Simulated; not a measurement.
ScGa3:

```
CELL_PARAMETERS angstrom
4.09500 0.00000 0.00000
0.00000 4.09500 0.00000
0.00000 0.00000 4.09500
ATOMIC_POSITIONS crystal
Ga 0.50000 0.50000 0.00000
Ga 0.50000 0.00000 0.50000
Ga 0.00000 0.50000 0.50000
Sc 0.00000 0.00000 0.00000
```

Below is the output of the program for this cell. Logs are shortened: lines on timing, memory, paths and dates and some standing lists are left out, and cuts for length are marked.

```text
Warning: RAYON_NUM_THREADS=2 ignored (pool sized by the plan → 2); use --threads N
Engine: dft, x86_64-unknown-linux-gnu
Pseudopotentials: kind: paw
Pseudopotential: Ga, paw, valence charge 13, recommended cutoff 420 eV (normal), Ga.paw
Pseudopotential: Sc, paw, valence charge 11, recommended cutoff 420 eV (normal), Sc.paw
Functional definition: SPW92
  exchange = slater_x
  correlation = pw_c
Crystal: 4 atoms, lattice volume = 68.669 Å³
Basis set: ecut = 420 eV, 1357 PW (Γ)
Bands: 30, of which v1, the nominal top of the filled ones, is band 25 counted from 1 (24 counted from 0)
Symmetry: 48 space group operations
Space group: Pm-3m (ITA 221), of the structure as read, at distance tolerance 4.1e-5 Å
k-points: 20 of 343
Non-local potential: Ga, projectors of the file, l = 0: 2, l = 1: 2, l = 2: 3, l = 3: 1
Non-local potential: Sc, projectors of the file, l = 0: 3, l = 1: 2, l = 2: 3, l = 3: 1
PAW form: soft (Blöchl's): semilocal exchange-correlation on the pseudo side does not see the compensation charge
PAW frozen core: Ga, regenerated for the run's functional, and the local potential with it (the file was generated under x = pbe(κ = 0.804, μ = 0.2195149727645171), c = pbe(β = 0.06672455060314922))
PAW frozen core: Sc, regenerated for the run's functional, and the local potential with it (the file was generated under x = pbe(κ = 0.804, μ = 0.2195149727645171), c = pbe(β = 0.06672455060314922))
PAW one-centre angular grid: Ga, 590 points (default); XC on 64 Gauss nodes
PAW one-centre angular grid: Sc, 590 points (default); XC on 64 Gauss nodes
Initial density: superposition of atomic densities (neutral atoms: chi_scale 0, normalization atom), corrected by the library's trained network
Initial wavefunctions: pseudopotential atomic-orbital guess
Functional: x = slater, c = lda
[... 74 lines left out ...]
  E_nonlocal   = 1361.191345
  E_hartree    = 2608.328118
  E_xc         = -315.634542
  E_vxc        = -312.005980  (∫ρ·V_xc dr)
  E_paw        = -6642.137297  (= ΣΔE_a)
  E_vpaw       = -1348.048579  (= ΣTr[D̂ρ^β])
  E_aug_tail   = -0.000362  (compensation charges beyond the density's cutoff)
  E_ewald      = -5179.527127
  E_core_change = 5.490362  (= ΣΔE_core)
  E_smearing   = -0.020457  (= −TS)
  E_closure    = -0.000000  (closes the sum)
  Σ components = -13212.239797   (vs F -13212.239797, Δ=0.00e0)
--- Forces (eV/Å), atoms counted from 1 ---
  atom   1  Ga     0.00000000     0.00000000    -0.00000000
  atom   2  Ga    -0.00000000    -0.00000000    -0.00000000
  atom   3  Ga     0.00000000     0.00000000     0.00000000
  atom   4  Sc     0.00000000    -0.00000000    -0.00000000
  max |Σ_I F_I| component: 5.39e-30 eV/Å
--- Stress (GPa, compression-positive) ---
       -0.012744       0.000000       0.000000
        0.000000      -0.012744      -0.000000
        0.000000      -0.000000      -0.012744
  P = ⅓ Tr σ = -0.0127 GPa (-0.127 kbar)
--- Band table (eV; the first three rows and the last of 20) ---
  k-point 0: bands = ["-35.8838", "-14.8720", "-14.8720", "-14.8720", "-2.6683", "-2.6362", "-2.6362", "-2.6362", "-2.4903", "-2.4903", "-2.3200", "-2.3200", "-2.3200", "-2.2351", "-2.2351", "-2.1077", "-2.0869", "-2.0869", "-2.0869", "1.2192", "9.4450", "9.4450", "10.6022", "10.6022", "10.6022", "14.5204", "14.5204", "14.5204", "15.9734", "16.5684"]
  k-point 1: bands = ["-35.8834", "-14.8813", "-14.8718", "-14.8718", "-2.6472", "-2.6299", "-2.6131", "-2.6131", "-2.4825", "-2.4710", "-2.3259", "-2.3176", "-2.3176", "-2.2492", "-2.2346", "-2.1207", "-2.1163", "-2.1163", "-2.0869", "1.4206", "8.0355", "9.6075", "10.6597", "10.6597", "11.6934", "14.3577", "14.3577", "14.5403", "15.2872", "16.3410"]
  k-point 2: bands = ["-35.8825", "-14.9021", "-14.8713", "-14.8713", "-2.6145", "-2.5926", "-2.5475", "-2.5475", "-2.4635", "-2.4203", "-2.3402", "-2.3145", "-2.3145", "-2.2904", "-2.2346", "-2.1938", "-2.1938", "-2.1560", "-2.0868", "2.0137", "6.1971", "10.0985", "10.7750", "10.7750", "12.9453", "13.5940", "14.1860", "14.1860", "14.5861", "16.3891"]
  k-point 19: bands = ["-35.8784", "-14.9040", "-14.9031", "-14.9031", "-2.5525", "-2.5338", "-2.5338", "-2.5272", "-2.4479", "-2.4479", "-2.4310", "-2.3228", "-2.3034", "-2.3034", "-2.2722", "-2.2722", "-2.1325", "-2.1325", "-2.1128", "5.8894", "6.8554", "6.8554", "8.4755", "9.6807", "9.6807", "9.7877", "15.3848", "15.3848", "15.7315", "16.6347"]
--- Relaxed structure (4 steps of the walk, 4 accepted, 1 SCFs on fresh bases) ---
  F+E_penalty+E_count = -13212.23979671 eV   max|allowed force component| = 1.131e-29 eV/Å   (the final SCF, on the basis selected at the relaxed cell)
  cell:  # Å, volume = 63.6482 Å³
    - [3.9926566345121457, 1.3000027124613842e-33, -1.765435782354966e-33]
    - [1.1716073828355684e-33, 3.9926566345121457, -6.419766481290786e-35]
    - [-1.1876567990387953e-33, -6.419766481290786e-35, 3.9926566345121457]
  atoms:
    - { symbol: Ga, position: [0.49999999999999994, 0.49999999999999994, -1.5677085424398416e-34] }
    - { symbol: Ga, position: [0.49999999999999994, -3.44895879336762e-34, 0.49999999999999994] }
    - { symbol: Ga, position: [2.4456253262059743e-33, 0.49999999999999994, 0.49999999999999994] }
    - { symbol: Sc, position: [-1.8185419092302013e-33, -4.703125627318869e-34, -1.5677085424399126e-34] }
```

Task: Write the input and the command behind it.

Result: Relaxation of cell and atoms with LDA, no spin polarisation. The files as run (others can give the same):

input.yaml
```yaml
crystal:
  lattice:
    - [4.095, 0.0, 0.0]
    - [0.0, 4.095, 0.0]
    - [0.0, 0.0, 4.095]
  atoms:
    - { symbol: Ga, position: [0.5, 0.5, 0.0] }
    - { symbol: Ga, position: [0.5, 0.0, 0.5] }
    - { symbol: Ga, position: [0.0, 0.5, 0.5] }
    - { symbol: Sc, position: [0.0, 0.0, 0.0] }
hamiltonian:
  xc: lda
  pseudopotentials: { kind: paw }
kpoints:
  mp_grid: { grid: [7, 7, 7] }
scf:
  occupations: { method: fermi_dirac, width: 0.05 }
output:
  forces: true
  stress: true
  eigenvalues: true
  write_density: true
  write_potential: true
  elf: true
  volumetric_format: npy
relax:
  f_tol: 0.01
  max_steps: 40
  cell: { stress_tol: 0.05 }
```

Potentials or basis: built-in PAW.
Launch:
```sh
$ dft run input.yaml --threads 2 --pin off --max-ram 5632MiB --backend cpu --events-out ev --progress --plain --runs-dir out
```

Caveat: the plane-wave basis is chosen anew once the cell has moved, so the energies of steps on either side of that aren't comparable; the PAW data sets come from PBE, with cores solved anew for the run's functional, which leaves a small shift of forces and pressure.

Time and hardware: the LDA cell relaxation behind this (4 atoms in its input) took 3.4 s (wall time) on 2 threads of AMD EPYC 9R45 (Zen 5), with a peak memory of 0.44 GiB. The host was shared, and the program was a development build.
